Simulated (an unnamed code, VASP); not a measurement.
## TiNi in VASP and in the unnamed code

```xyz
2
Lattice="2.9680 0.0000 0.0000 0.0000 2.9680 0.0000 0.0000 0.0000 2.9680" Properties=species:S:1:pos:R:3 pbc="T T T"
Ni    0.0000    0.0000    0.0000
Ti    1.4840    1.4840    1.4840
```

Change from the starting cell: volume scaled by 0.98.

Alike in both runs: task single point; functional PBEsol; k mesh 9 × 9 × 9; occupations fermi-dirac, width 0.05 eV; collinear spin.

|  | VASP | unnamed code |
| --- | --- | --- |
| version | VASP 6.6.1 | unnamed code |
| potentials or method | VASP PAW PBE potentials, release 64 (Ni, Ti_sv), cutoff 520 eV | all-electron LAPW, scalar-relativistic |

The unnamed code gave:

| Quantity | Value |
| --- | --- |
| gap on the k mesh at the Fermi level (eV) | none |
| pressure (GPa) | 0.3 |
| net moment per atom (μB) | 0.00 |

Question: Estimate VASP's values.

Answer: gap on the k mesh at the Fermi level (eV): none; pressure (GPa): 0.1; net moment per atom (μB): 0.00.

A gap of «none» marks a metal or a gap that the smearing closes. The unnamed code ran all-electron here, so the differences hold the error of VASP's frozen core and of both bases.

Caveats: the PAW data sets were made with another functional, which shifts forces and pressure a little (VASP); the starting moments weren't kept (unnamed code).

Time and hardware:

|  | VASP | unnamed code |
| --- | --- | --- |
| wall time | not given | 12 s |
| run on | 1 core | 2 threads |
| processor | Intel Xeon Platinum 8488C (Sapphire Rapids) | Arm Neoverse V2 |
| launch command | `mpirun -np 1 vasp_std > vasp.out` | `dft run input.yaml --threads 2 --pin off --max-ram 6144MiB --backend cpu --events-out ev --progress --plain --runs-dir out` |

Each run was timed once on a shared host, so it is rough. A time includes anything else that the run computed. The unnamed code was a development build.
